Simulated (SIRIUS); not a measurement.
# MoP (P-6m2) in SIRIUS: settings compared

One crystal, MoP, is run at these levels: PBE, WC; tasks: single point.

Program: SIRIUS 7.12.0. These are calculated values, not measurements. Logs are shortened: lines on timing, memory, paths and dates and some standing lists are left out, and cuts for length are marked. The log counts tension as positive stress, the text compression.

**1. The crystal as given**

Symmetry: P-6m2, No. 187, hexagonal system. The conventional cell has a = 3.223 Å, b = 3.223 Å, c = 3.191 Å, α = 90.00°, β = 90.00°, γ = 120.00°. Around Mo (site symmetry -6m2) lie 6 P at 2.45 Å. P (site symmetry -6m2) is surrounded by 6 Mo at 2.45 Å.

**2. Single point, PBE, collinear spin, zero start (cell squeezed)**

Contents of sirius.json:

```json
{
  "control": {
    "processing_unit": "cpu",
    "std_evp_solver_name": "lapack",
    "gen_evp_solver_name": "lapack",
    "verbosity": 2,
    "print_forces": true,
    "ortho_rf": true,
    "use_second_variation": true,
    "rmt_max": 3.0,
    "num_bands_to_print": 24,
    "save_wf": true
  },
  "parameters": {
    "electronic_structure_method": "full_potential_lapwlo",
    "xc_functionals": ["XC_GGA_X_PBE", "XC_GGA_C_PBE"],
    "core_relativity": "dirac",
    "valence_relativity": "zora",
    "num_fv_states": 25,
    "smearing": "gaussian",
    "smearing_width": 0.0007349864,
    "pw_cutoff": 20,
    "gk_cutoff": 3.73,
    "lmax_apw": 10,
    "lmax_rho": 8,
    "lmax_pot": 8,
    "num_mag_dims": 1,
    "auto_rmt": 0,
    "ngridk": [10, 10, 8],
    "shiftk": [0, 0, 0],
    "num_dft_iter": 80,
    "energy_tol": 1e-07,
    "density_tol": 1e-05,
    "use_symmetry": true
  },
  "settings": {"tol_ne": 1e-10},
  "iterative_solver": {"type": "exact"},
  "mixer": {"type": "anderson", "beta": 0.4, "max_history": 8},
  "unit_cell": {
    "lattice_vectors": [[6.0082719752, 0.0, 0.0], [-3.0041359876, 5.2033161634, 0.0], [0.0, 0.0, 5.9486180184]],
    "atom_types": ["Mo", "P"],
    "atom_files": {"Mo": "Mo.json", "P": "P.json"},
    "atoms": {"Mo": [[0.0, 0.0, 0.0, 0.0, 0.0, 0.0]], "P": [[-2e-10, 1.83565089, 1.5739365458, 0.0, 0.0, 0.0]]},
    "atom_coordinate_units": "A"
  }
}
```

Contents of Mo.json:

```json
{
  "name": "molybdenum",
  "symbol": "Mo",
  "number": 42,
  "mass": 95.96,
  "rmin": 1e-06,
  "rmt": 2.36,
  "nrmt": 800,
  "rinf": 17.03,
  "core": "1s2s2p3s3p3d",
  "valence": [
    {"basis": [{"enu": 0.26, "dme": 0, "n": 0, "auto": 0}, {"enu": 0.26, "dme": 1, "n": 0, "auto": 0}]},
    {"l": 0, "n": 1, "basis": [{"enu": 0.36, "dme": 0, "n": 0, "auto": 0}]},
    {"l": 1, "n": 2, "basis": [{"enu": 0.36, "dme": 0, "n": 0, "auto": 0}]},
    {"l": 2, "n": 3, "basis": [{"enu": 0.36, "dme": 0, "n": 0, "auto": 0}]},
    {"l": 3, "n": 4, "basis": [{"enu": 0.36, "dme": 0, "n": 0, "auto": 0}]}
  ],
  "lo": [
    {"l": 0, "basis": [{"enu": 0.36, "dme": 0, "n": 0, "auto": 0}, {"enu": 0.36, "dme": 1, "n": 0, "auto": 0}]},
    {
      "l": 0,
      "basis": [{"enu": -1.8559, "dme": 0, "n": 4, "auto": 1}, {"enu": -1.8559, "dme": 1, "n": 4, "auto": 1}]
    },
    {
      "l": 0,
      "basis": [{"enu": -1.8559, "dme": 1, "n": 4, "auto": 1}, {"enu": 0.36, "dme": 0, "n": 0, "auto": 0}]
    },
    {"l": 0, "basis": [{"enu": 0.36, "dme": 0, "n": 0, "auto": 0}, {"enu": 3.2327, "dme": 0, "n": 0, "auto": 0}]},
    {"l": 1, "basis": [{"enu": 0.36, "dme": 0, "n": 0, "auto": 0}, {"enu": 0.36, "dme": 1, "n": 0, "auto": 0}]},
    {
      "l": 1,
      "basis": [{"enu": -0.9113, "dme": 0, "n": 4, "auto": 1}, {"enu": -0.9113, "dme": 1, "n": 4, "auto": 1}]
    },
    {
      "l": 1,
      "basis": [{"enu": -0.9113, "dme": 1, "n": 4, "auto": 1}, {"enu": 0.36, "dme": 0, "n": 0, "auto": 0}]
    },
    {"l": 1, "basis": [{"enu": 0.36, "dme": 0, "n": 0, "auto": 0}, {"enu": 3.6636, "dme": 0, "n": 0, "auto": 0}]},
    {"l": 2, "basis": [{"enu": 0.36, "dme": 0, "n": 0, "auto": 0}, {"enu": 0.36, "dme": 1, "n": 0, "auto": 0}]},
    {"l": 2, "basis": [{"enu": 0.36, "dme": 1, "n": 0, "auto": 0}, {"enu": 0.36, "dme": 2, "n": 0, "auto": 0}]},
    {"l": 2, "basis": [{"enu": 0.36, "dme": 0, "n": 0, "auto": 0}, {"enu": 3.1609, "dme": 0, "n": 0, "auto": 0}]},
    {"l": 3, "basis": [{"enu": 0.36, "dme": 0, "n": 0, "auto": 0}, {"enu": 0.36, "dme": 1, "n": 0, "auto": 0}]},
    {"l": 3, "basis": [{"enu": 0.36, "dme": 0, "n": 0, "auto": 0}, {"enu": 3.4841, "dme": 0, "n": 0, "auto": 0}]}
  ],
  "free_atom": [... radial grid and density of the free atom, the start of the SCF ...]
}
```

Contents of P.json:

```json
{
  "name": "phosphorus",
  "symbol": "P",
  "number": 15,
  "mass": 30.973762,
  "rmin": 1e-06,
  "rmt": 2.13,
  "nrmt": 800,
  "rinf": 15.16,
  "core": "1s",
  "valence": [
    {"basis": [{"enu": 0.26, "dme": 0, "n": 0, "auto": 0}, {"enu": 0.26, "dme": 1, "n": 0, "auto": 0}]},
    {"l": 0, "n": 1, "basis": [{"enu": 0.2555, "dme": 0, "n": 0, "auto": 0}]},
    {"l": 1, "n": 2, "basis": [{"enu": 0.36, "dme": 0, "n": 0, "auto": 0}]},
    {"l": 2, "n": 3, "basis": [{"enu": 0.36, "dme": 0, "n": 0, "auto": 0}]},
    {"l": 3, "n": 4, "basis": [{"enu": 0.36, "dme": 0, "n": 0, "auto": 0}]}
  ],
  "lo": [
    {
      "l": 0,
      "basis": [{"enu": 0.2555, "dme": 0, "n": 0, "auto": 0}, {"enu": 0.2555, "dme": 1, "n": 0, "auto": 0}]
    },
    {
      "l": 0,
      "basis": [{"enu": 0.2555, "dme": 1, "n": 0, "auto": 0}, {"enu": 0.2555, "dme": 2, "n": 0, "auto": 0}]
    },
    {
      "l": 0,
      "basis": [{"enu": -5.7906, "dme": 0, "n": 2, "auto": 1}, {"enu": -5.7906, "dme": 1, "n": 2, "auto": 1}]
    },
    {
      "l": 0,
      "basis": [{"enu": 0.2555, "dme": 0, "n": 0, "auto": 0}, {"enu": 2.9005, "dme": 0, "n": 0, "auto": 0}]
    },
    {"l": 1, "basis": [{"enu": 0.36, "dme": 0, "n": 0, "auto": 0}, {"enu": 0.36, "dme": 1, "n": 0, "auto": 0}]},
    {
      "l": 1,
      "basis": [{"enu": -4.0088, "dme": 0, "n": 2, "auto": 1}, {"enu": -4.0088, "dme": 1, "n": 2, "auto": 1}]
    },
    {
      "l": 1,
      "basis": [{"enu": -4.0088, "dme": 1, "n": 2, "auto": 1}, {"enu": 0.36, "dme": 0, "n": 0, "auto": 0}]
    },
    {"l": 1, "basis": [{"enu": 0.36, "dme": 0, "n": 0, "auto": 0}, {"enu": 4.4156, "dme": 0, "n": 0, "auto": 0}]},
    {"l": 2, "basis": [{"enu": 0.36, "dme": 0, "n": 0, "auto": 0}, {"enu": 0.36, "dme": 1, "n": 0, "auto": 0}]},
    {"l": 2, "basis": [{"enu": 0.36, "dme": 1, "n": 0, "auto": 0}, {"enu": 0.36, "dme": 2, "n": 0, "auto": 0}]},
    {"l": 2, "basis": [{"enu": 0.36, "dme": 0, "n": 0, "auto": 0}, {"enu": 3.7985, "dme": 0, "n": 0, "auto": 0}]},
    {"l": 3, "basis": [{"enu": 0.36, "dme": 0, "n": 0, "auto": 0}, {"enu": 0.36, "dme": 1, "n": 0, "auto": 0}]}
  ],
  "free_atom": [... radial grid and density of the free atom, the start of the SCF ...]
}
```

Contents of sirius_start.json:

```json
{
  "control": {
    "processing_unit": "cpu",
    "std_evp_solver_name": "lapack",
    "gen_evp_solver_name": "lapack",
    "verbosity": 1,
    "print_forces": false,
    "ortho_rf": true,
    "use_second_variation": true,
    "rmt_max": 3.0,
    "num_bands_to_print": 24,
    "save_wf": false
  },
  "parameters": {
    "electronic_structure_method": "full_potential_lapwlo",
    "xc_functionals": ["XC_LDA_X", "XC_LDA_C_PW"],
    "core_relativity": "dirac",
    "valence_relativity": "zora",
    "num_fv_states": 25,
    "smearing": "fermi_dirac",
    "smearing_width": 0.0055123983,
    "pw_cutoff": 20,
    "gk_cutoff": 2.98,
    "lmax_apw": 10,
    "lmax_rho": 8,
    "lmax_pot": 8,
    "num_mag_dims": 1,
    "auto_rmt": 0,
    "ngridk": [4, 4, 3],
    "shiftk": [0, 0, 0],
    "num_dft_iter": 30,
    "energy_tol": 0.01,
    "density_tol": 0.05,
    "use_symmetry": true
  },
  "settings": {"tol_ne": 1e-10},
  "iterative_solver": {"type": "exact"},
  "mixer": {"type": "anderson", "beta": 0.4, "max_history": 8},
  "unit_cell": {
    "lattice_vectors": [[6.0082719752, 0.0, 0.0], [-3.0041359876, 5.2033161634, 0.0], [0.0, 0.0, 5.9486180184]],
    "atom_types": ["Mo", "P"],
    "atom_files": {"Mo": "Mo.json", "P": "P.json"},
    "atoms": {"Mo": [[0.0, 0.0, 0.0, 0.0, 0.0, 0.0]], "P": [[-2e-10, 1.83565089, 1.5739365458, 0.0, 0.0, 0.0]]},
    "atom_coordinate_units": "A"
  }
}
```

Potentials or basis: all-electron FP-LAPW (ZORA valence), apw+lo standard.

The run is started by

```bash
$ OMP_NUM_THREADS=1 sirius.scf --input=sirius_start.json --output=start.json
$ OMP_NUM_THREADS=1 sirius.scf --input=sirius.json --output=output.json --task=1
```

Log:

```text
[info] SIRIUS version : 7.12.0
[info] number of MPI ranks           : 1
[info] MPI grid                      : 1 1
[info] maximum number of OMP threads : 1
[fft] FFT context for density and potential
[fft] =====================================
[fft]   plane wave cutoff                     : 20
[fft]   grid size                             : 45 45 40   total : 81000
[fft]   grid limits                           : -22 22   -22 22   -19 20
[fft]   number of G-vectors within the cutoff : 25063
[fft]   number of G-shells                    : 1295
[fft] FFT context for coarse grid
[fft] =====================================
[fft]   plane wave cutoff                     : 7.46
[fft]   grid size                             : 18 18 18   total : 5832
[fft]   grid limits                           : -8 9   -8 9   -8 9
[fft]   number of G-vectors within the cutoff : 1305
[fft]   number of G-shells                    : 93
[unit cell] lattice vectors
[unit cell]   a1 :       6.0082719752      0.0000000000      0.0000000000
[unit cell]   a2 :      -3.0041359876      5.2033161634      0.0000000000
[unit cell]   a3 :       0.0000000000      0.0000000000      5.9486180184
[unit cell] reciprocal lattice vectors
[unit cell]   b1 :       1.0457558068      0.6037673966     -0.0000000000
[unit cell]   b2 :       0.0000000000      1.2075347932      0.0000000000
[unit cell]   b3 :       0.0000000000     -0.0000000000      1.0562428597
[unit cell] unit cell volume :       185.97128036 [a.u.^3]
[unit cell] 1/sqrt(omega)    :         0.07332922
[unit cell] MT volume        :        95.53731124 (51.37%)
[unit cell] IT volume        :        90.43396912 (48.63%)
[unit cell] number of atom types : 2
[unit cell] type id : 0 symbol : Mo mt_radius :   2.360000 num_atoms : 1
[unit cell] type id : 1 symbol :  P mt_radius :   2.130000 num_atoms : 1
[unit cell] total number of atoms : 2
[unit cell] number of symmetry classes : 2
[unit cell] atom id  type id  class id             position                      vector_field
[unit cell] ------------------------------------------------------------------------------------------
[unit cell]      0        0        0      0.00000   0.00000   0.00000      0.00000   0.00000   0.00000
[unit cell]      1        1        1      0.33333   0.66667   0.50000      0.00000   0.00000   0.00000
[unit cell] atom id         position (Cartesian, a.u.)
[unit cell] ---------------------------------------------
[unit cell]      0       0.000000    0.000000    0.000000
[unit cell]      1      -0.000000    3.468877    2.974309
[... 421 lines left out ...]
[diagonalize]            -5.751330   -3.931133   -3.931133   -3.930682   -1.781884   -0.844038   -0.835726   -0.832833    0.056826    0.202406    0.246317    0.340582    0.408768    0.526568    0.593739    0.601620    0.633690    0.675478    0.678836    0.836429    0.902387    1.028262    1.159795    1.208961
[generate_core_charge_density] atom class : 0
[generate_core_charge_density]   n,l,k : 1 0 1  energy :        -727.57253115
[generate_core_charge_density]   n,l,k : 2 0 1  energy :        -102.24739817
[generate_core_charge_density]   n,l,k : 2 1 1  energy :         -94.01492497
[generate_core_charge_density]   n,l,k : 2 1 2  energy :         -90.09847265
[generate_core_charge_density]   n,l,k : 3 0 1  energy :         -16.92509568
[generate_core_charge_density]   n,l,k : 3 1 1  energy :         -13.79273385
[... 36 lines left out ...]
[find] valence_eval_sum               :     -40.33118683
[find] core_eval_sum                  :   -2548.87671154
[find] kinetic energy                 :    4541.83776059
[find] enuc                           :   -5316.65722802
[find] <rho|V^{XC}>                   :    -191.71622177
[find] <rho|E^{XC}>                   :    -147.26959174
[find] <mag|B^{XC}>                   :       0.00000000
[find] <rho|V^{H}>                    :   -6939.32943719
[find] smearing (-TS)                 :      -0.00000379
[find] SCF correction                 :       0.00002545
[find] Total energy                   :   -4391.75375231 (Ha),   -8783.50750463 (Ry)
[find] Free energy (E-TS)             :   -4391.75375610 (Ha),   -8783.50751221 (Ry)
[find] band gap (eV)                  :       0.00000000
[find] Efermi                         :       0.47579528
[find] iteration : 7, RMS (target) : 3.4342e-06 (1.0000e-05) , energy difference (target) : 2.5805e-08 (1.0000e-07)
[find] converged after 8 SCF iterations!
[find] Charges and magnetic moments
[find] --------------------------------------------------------------------------------
[find] atom      charge    core leakage                 moment                |moment|
[find] --------------------------------------------------------------------------------
[find]    0   39.993327    2.130582e-06  [  0.00000,   0.00000,   0.00000]    0.000000
[find]    1   13.418284    0.000000e+00  [  0.00000,   0.00000,   0.00000]    0.000000
[find] total core leakage    : 2.13058192e-06
[find] interstitial charge   : 3.588385
[find] interstitial moment   : [  0.00000,   0.00000,   0.00000], magnitude : 0.000000
[find] total charge          : 56.999996
[find] total moment          : [  0.00000,   0.00000,   0.00000], magnitude : 0.000000
[find] Energy
[find] --------------------------------------------------------------------------------
[find] valence_eval_sum               :     -40.33118683
[find] core_eval_sum                  :   -2548.87671154
[find] kinetic energy                 :    4541.83776059
[find] enuc                           :   -5316.65722802
[find] <rho|V^{XC}>                   :    -191.71622177
[find] <rho|E^{XC}>                   :    -147.26959174
[find] <mag|B^{XC}>                   :       0.00000000
[find] <rho|V^{H}>                    :   -6939.32943719
[find] smearing (-TS)                 :      -0.00000379
[find] SCF correction                 :       0.00002545
[find] Total energy                   :   -4391.75375231 (Ha),   -8783.50750463 (Ry)
[find] Free energy (E-TS)             :   -4391.75375610 (Ha),   -8783.50751221 (Ry)
[find] band gap (eV)                  :       0.00000000
[find] Efermi                         :       0.47579528
[ground_state]
[ground_state] ==== total Forces in Ha/bohr =====
[ground_state] atom:    0, force:       0.0000000      0.0000000      0.0000000
[ground_state] atom:    1, force:       0.0000000     -0.0000000      0.0000000
[ground_state] ==== contribution from density =====
[ground_state] atom:    0, force:       0.0000000      0.0000000      0.0000000
[ground_state] atom:    1, force:       0.0000000     -0.0000000      0.0000000
[ground_state] ==== contribution from Hartree potential =====
[ground_state] atom:    0, force:       0.0000000      0.0000000      0.0000000
[ground_state] atom:    1, force:       0.0000000      0.0000000      0.0000000
[ground_state] ==== contribution from IBS =====
[ground_state] atom:    0, force:       0.0000000      0.0000000      0.0000000
[ground_state] atom:    1, force:       0.0000000     -0.0000000      0.0000000
```

Run time: 46 s. Hardware: 1 thread of Intel Xeon 6975P-C (Granite Rapids), shared host; peak memory 0.69 GiB.

Results:

```yaml
Free_energy: -119505.7078 eV
Band_gap_on_the_k_mesh: none (metal or under the smearing width)
Net_moment: 0.00 μB per cell
All_electrons_inside_the_program's_atomic_spheres: Mo 39.99; P 13.42 (radii Mo 2.36, P 2.13 bohr)
```

Levels at points of the mesh, in eV from the Fermi level:
Spin up:
```
           k point  band 11  band 12  band 13  band 14  band 15  band 16  band 17  band 18
(0.00, 0.00, 0.00)    -3.45    -3.45    -0.67     0.29     0.29     4.32     4.32     5.66
(0.50, 0.00, 0.00)    -4.11    -3.98    -1.27    -0.46     1.81     2.54     4.81     6.23
(0.00, 0.00, 0.50)    -2.85    -2.85    -1.79    -1.79     1.44     3.00     3.00     8.06
(0.50, 0.00, 0.50)    -5.42    -4.62    -1.08     1.53     1.97     3.76     5.33     6.30
```
Spin down:
| k point | band 11 | band 12 | band 13 | band 14 | band 15 | band 16 | band 17 | band 18 |
| --- | --- | --- | --- | --- | --- | --- | --- | --- |
| (0.00, 0.00, 0.00) | -3.45 | -3.45 | -0.67 | 0.29 | 0.29 | 4.32 | 4.32 | 5.66 |
| (0.50, 0.00, 0.00) | -4.11 | -3.98 | -1.27 | -0.46 | 1.81 | 2.54 | 4.81 | 6.23 |
| (0.00, 0.00, 0.50) | -2.85 | -2.85 | -1.79 | -1.79 | 1.44 | 3.00 | 3.00 | 8.06 |
| (0.50, 0.00, 0.50) | -5.42 | -4.62 | -1.08 | 1.53 | 1.97 | 3.76 | 5.33 | 6.30 |

[end of part 1 of 2]
